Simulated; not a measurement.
Runs of the program on InCo3N. Symmetry: Pm-3m, No. 221, cubic system. Conventional cell: a = 3.827 Å, b = 3.827 Å, c = 3.827 Å, α = 90.00°, β = 90.00°, γ = 90.00°. In (site symmetry m-3m) is surrounded by 12 Co at 2.71 Å. Co (site symmetry 4/mmm) has 2 N at 1.91 Å as nearest neighbours. N (site symmetry m-3m) is surrounded by 6 Co at 1.91 Å. The cell comes from a database or a generator and needn't be the stable form of this composition.

```csv
task,level,spin,points for each segment of the path,gap on the mesh (eV),pressure (GPa),moment (μB)
band structure,revPBE,"collinear, ferromagnetic start",14,none,7.3,2.87
single point,PBEsol,"collinear, ferromagnetic start",-,none,-6.1,2.62
single point,PBEsol,"collinear, antiferromagnetic start",-,none,-6.1,2.62
band structure,RPBE,"collinear, ferromagnetic start",14,none,(a),(b)
band structure,LDA,"collinear, ferromagnetic start",14,none,-13.4,2.31
```

Alike in all rows: potentials or basis built-in PAW; cell as given; k mesh 5 × 5 × 5; cutoff (eV) 420; smearing fermi-dirac 0.05 eV.

Problem. Fill in the values left out.

Solution. (a) 8.8; (b) 2.91.

Caveats: the PAW data sets come from PBE, with cores solved anew for the run's functional, which leaves a small shift of forces and pressure; spin-orbit coupling is left out, which moves the levels of the heavy elements (some runs); the starting moments weren't kept (some runs).

A k mesh can miss the band edges, and the runs leave out spin-orbit coupling on In.

A gap of «none» marks a metal or a gap under the smearing width.

Runs at the PBE level aren't shown here.

Wall-clock times with 5 atoms in the input: PBEsol single point (2 runs), 6.2 to 13 s each; RPBE band structure, 11 s; revPBE band structure, 15 s; LDA band structure, 15 s. They ran on 2 threads of Arm Neoverse V1. Launch command: `dft run input.yaml --threads 2 --pin off --max-ram 5632MiB --backend cpu --events-out ev --progress --plain --runs-dir out`. Each time covers all that its run computed. The hosts were shared, so the times are rough. The program was a development build.
